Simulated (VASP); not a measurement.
# Levels at Γ with a hybrid functional: downsampling factor that doesn't divide the mesh

NKRED thins the mesh of the exact exchange, so it has to divide the number of k points along each axis.

Each of these inputs has this fault, where another one for the same material works.

| Material | Functional | What happens |
|---|---|---|
| ZnSe, F-43m (no. 216) | B3LYP | stops: internal error in FOCK_FCC: number of k-points incorrect 0 64 5 5 5 |
| BAs, F-43m (no. 216) | B3LYP | stops: internal error in FOCK_FCC: number of k-points incorrect 4 216 5 5 |
| MgO, Fm-3m (no. 225) | B3PW91 (libxc) | stops: internal error in FOCK_FCC: number of k-points incorrect 5 216 5 5 |
| BeTe, F-43m (no. 216) | HF with LDA correlation | stops: internal error in FOCK_FCC: number of k-points incorrect 0 64 5 5 5 |
| CaO, Fm-3m (no. 225) | LDA0 | stops: internal error in FOCK_FCC: number of k-points incorrect 5 216 5 5 |
| AgCl, Fm-3m (no. 225) | PBE-EpsX | stops: internal error in FOCK_FCC: number of k-points incorrect 1 64 5 5 5 |
| GaAs, F-43m (no. 216) | HSE06 | stops: internal error in FOCK_FCC: number of k-points incorrect 0 64 5 5 5 |
| PbSe, Fm-3m (no. 225) | r2SCAN-EpsX | stops: internal error in FOCK_FCC: number of k-points incorrect 1 64 5 5 5 |

The input for ZnSe that works:

INCAR.step1:
```
PREC = Accurate
ENCUT = 450
EDIFF = 1E-5
ISMEAR = 0
SIGMA = 0.02
LREAL = False
LASPH = True
GGA_COMPAT = False
ALGO = Normal
NELM = 150
ISIF = 2
LWAVE = True
LCHARG = False
GGA = PE
NBANDS = 16
KPAR = 4
```

INCAR.step2:
```
PREC = Accurate
ENCUT = 450
EDIFF = 1E-6
ISMEAR = 0
SIGMA = 0.02
LREAL = False
LASPH = True
GGA_COMPAT = False
ALGO = Normal
NELM = 150
ISIF = 2
LWAVE = False
LCHARG = False
ISTART = 1
GGA = B3
LHFCALC = True
AEXX = 0.2
AGGAX = 0.72
AGGAC = 0.81
ALDAC = 0.19
NBANDS = 16
PRECFOCK = Fast
HFRCUT = -1
KPAR = 4
LMAXFOCK = 4
```

KPOINTS:
```
Automatic mesh
0
Gamma
  4 4 4
  0 0 0
```

POSCAR:
```
ZnSe
1.0
    0.0000000000      2.8338000000      2.8338000000
    2.8338000000      0.0000000000      2.8338000000
    2.8338000000      2.8338000000      0.0000000000
Se Zn
1 1
Direct
    0.7500000000      0.7500000000      0.7500000000
    0.0000000000      0.0000000000      0.0000000000
```

Commands (each step's output is kept before the next begins):
```
cat potpaw_PBE.64/Se/POTCAR potpaw_PBE.64/Zn/POTCAR > POTCAR
cp INCAR.step1 INCAR
mpirun -np 4 vasp_std > vasp.out
cp INCAR.step2 INCAR
mpirun -np 4 vasp_std > vasp.out
```

Changes against the working input:
```
(step 2)
+ NKRED = 5
```
